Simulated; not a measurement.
# K2PdCl4: the cost of one run

Method: DFT PBEsol+U (U_eff = 1 eV on Pd d), plane waves, PAW.

## 1. The system as given

Symmetry: P4/mmm, No. 123, tetragonal system. Conventional cell: a = 7.040 Å, b = 7.040 Å, c = 4.100 Å, α = 90.00°, β = 90.00°, γ = 90.00°. Around K (site symmetry mmm) lie 8 Cl at 3.23 Å. Pd (site symmetry 4/mmm) is surrounded by 4 Cl at 2.29 Å. Cl (site symmetry m2m) has 1 Pd at 2.29 Å and 4 K at 3.23 Å as nearest neighbours.

As a file:

```cif
data_structure
_symmetry_space_group_name_H-M 'P4/mmm'
_symmetry_Int_Tables_number 123
_cell_length_a 7.0400
_cell_length_b 7.0400
_cell_length_c 4.1000
_cell_angle_alpha 90.000
_cell_angle_beta 90.000
_cell_angle_gamma 90.000
_cell_volume 203.20
loop_
_atom_site_label
_atom_site_type_symbol
_atom_site_symmetry_multiplicity
_atom_site_Wyckoff_symbol
_atom_site_fract_x
_atom_site_fract_y
_atom_site_fract_z
_atom_site_occupancy
K1 K 2 e 0.00000 0.50000 0.50000 1
Pd1 Pd 1 a 0.00000 0.00000 0.00000 1
Cl1 Cl 4 j 0.23000 0.23000 0.00000 1
```

## 2. Ferromagnetic start, free, symmetry kept, no search

Contents of input.yaml:

```yaml
crystal:
  lattice:
    - [7.04000046, 0.0, 0.0]
    - [0.0, 7.04000046, 0.0]
    - [0.0, 0.0, 4.10000027]
  atoms:
    - { symbol: K, position: [0.0, 0.5, 0.5] }
    - { symbol: K, position: [0.5, 0.0, 0.5] }
    - { symbol: Pd, position: [0.0, 0.0, 0.0], spin: 2.0 }
    - { symbol: Cl, position: [0.23, 0.23, 0.0] }
    - { symbol: Cl, position: [0.77, 0.23, 0.0] }
    - { symbol: Cl, position: [0.77, 0.77, 0.0] }
    - { symbol: Cl, position: [0.23, 0.77, 0.0] }
basis:
  ecutwfc: 420
  ecutrho_ratio: 4
kpoints:
  mp_grid: { grid: [3, 3, 5] }
hamiltonian:
  xc: pbesol
  hubbard: { sites: [{ site: 2, l: d, u_eff: 1.0 }] }
scf:
  occupations: { method: gaussian, width: 0.05 }
  lower_state_search: "off"
  max_iter: 150
output:
  forces: true
  stress: true
  eigenvalues: true
  populations: true
  hubbard: { sites: [{ site: 2, l: d }] }
magnetization:
  spin_polarized: true
```

Command:

```
$ dft run input.yaml --threads 4 --pin off --max-ram 6144MiB --backend cpu --events-out ev --progress --plain --runs-dir out
```

What time and memory should one allow on 4 threads of Intel Xeon Platinum 8488C (Sapphire Rapids), shared host?

About 4 s, with a peak of 0.67 GiB.
